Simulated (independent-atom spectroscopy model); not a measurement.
# LiGaS₂: microprobe k-ratios

Material: LiGaS₂, density 2.921 g/cm³ (from a cell in the Crystallography Open Database). k-ratios are calculated against notional pure-element standards by Monte Carlo with 8000 tracks; absorption is included, secondary fluorescence is not, and H to Be give no line.

Beam 20 keV at normal incidence, take-off angle 40°.

| line | mass share (%) | k-ratio | k / mass fraction | escaping fraction | mean depth (nm) |
| --- | --- | --- | --- | --- | --- |
| Ga Kα | 49.5 | 0.445 | 0.90 | 0.98 | 690 |
| S Kα | 45.6 | 0.365 | 0.80 | 0.67 | 980 |

Run: 0.86 s of CPU time on 1 thread of Intel(R) Xeon(R) Processor @ 2.60GHz (shared host), peak memory 0.87 GiB. The time includes the standards where they had not yet been cached.
